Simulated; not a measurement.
The system is YbP.

```
Yb P
1.0
     0.00000    2.77575    2.77575
     2.77575    0.00000    2.77575
     2.77575    2.77575    0.00000
Yb P
1 1
Direct
  0.50000 0.50000 0.50000
  0.00000 0.00000 0.00000
```

```yaml
Program: an electronic-structure code
Task: relaxation of cell and atoms
Functional: PBE
Potentials_or_basis: built-in PAW
Cutoff: "420 eV (not typed: the program's choice for these potentials)"
k_mesh: 8 × 8 × 8
Occupations: fermi-dirac, width 0.05 eV
Spin: collinear spin, ferromagnetic start
Starting_moments: "[1.0, 0.0] μB"
```

At the start: volume 21.39 Å³/atom.

Q: Where does the relaxation end?

A: It ends after 5 steps and the volume is 22.13 Å³/atom (+3.5 %); space group Fm-3m (No. 225, to 0.05 Å); moment 0.00 μB per cell.

Step by step:
| step | energy change (eV) | largest force (eV/Å) | volume (Å³) |
| --- | --- | --- | --- |
| 1 | 0.0000 | 0.0000 | 42.77 |
| 2 | -0.0065 | 0.0000 | 45.22 |
| 3 | -0.0107 | 0.0000 | 44.30 |
| 4 | -0.0108 | 0.0000 | 44.25 |
| 5 | -0.0109 | 0.0000 | 44.25 |

Final structure:
```
CELL_PARAMETERS angstrom
0.00000 2.80744 2.80744
2.80744 0.00000 2.80744
2.80744 2.80744 0.00000
ATOMIC_POSITIONS crystal
Yb 0.50000 0.50000 0.50000
P 0.00000 0.00000 0.00000
```

Caveat: the plane-wave basis is chosen anew once the cell has moved, so the energies of steps on either side of that aren't comparable; without U or exact exchange the f levels are misplaced, which can shift volumes; the starting moments weren't kept.

Cost: the PBE cell relaxation behind this (2 atoms in its input) took 18 s (wall time) on 2 threads of Arm Neoverse V1, with a peak memory of 0.35 GiB. Launch command: `dft run input.yaml --threads 2 --pin off --max-ram 5632MiB --backend cpu --events-out ev --progress --plain --runs-dir out`. The host was shared, and the program was a development build.
